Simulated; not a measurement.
**WO3: single point with PBE**

Crystal: WO3.

```xyz
4
Lattice="3.8062 0.0000 0.0000 0.0000 3.8062 0.0000 0.0000 0.0000 3.8062" Properties=species:S:1:pos:R:3 pbc="T T T"
W     0.0402   -0.0244   -0.0205
O     1.9116   -0.0345    0.0010
O     0.0032    1.8668    0.0274
O    -0.0122   -0.0359    1.9506
```

The cell comes from a database or a generator and needn't be the stable form of this composition.

The cell isn't the ideal one: atoms moved at random, drawn with an rms of 0.05 Å.

| Quantity | Value |
| --- | --- |
| Program | unnamed code |
| Task | single point |
| Functional | PBE |
| Potentials or basis | built-in PAW |
| Cutoff | 420 eV (not typed: the program's choice for these potentials) |
| k mesh | 7 × 7 × 7 |
| Occupations | fermi-dirac, width 0.05 eV |
| Spin | no spin polarisation |

* Pressure: 4.6 GPa
* Largest force: 0.495 eV/Å
* Band gap on the k mesh: 0.82 eV, indirect (least direct gap 1.81 eV)

Forces on the atoms (eV/Å):
```
W    0.352  0.109 -0.330
O   -0.324 -0.040  0.372
O   -0.038 -0.036  0.291
O    0.009 -0.034 -0.334
```

Stress tensor (GPa, compression positive):
```
4.34 0.00 0.02
0.00 3.52 0.02
0.02 0.02 5.84
```

Levels at points of the mesh, in eV from the valence-band top:
| k point | band 14 | band 15 | band 16 | band 17 | band 18 | band 19 |
| --- | --- | --- | --- | --- | --- | --- |
| (0.00, 0.00, 0.00) | -1.09 | -1.05 | -0.99 | 0.82 | 0.95 | 0.99 |

It took 9.1 s on 2 threads of Arm Neoverse V1, with other jobs on the host, peak memory 0.45 GiB.

Caveat: odd divisions of the mesh miss points on the zone boundary, where band edges often lie, so the gap on the mesh can be too wide; the pressure holds a Pulay correction of +0.6 GPa for the finite cutoff; spin-orbit coupling is left out, which moves the levels of the heavy elements. A k mesh can miss the band edges.
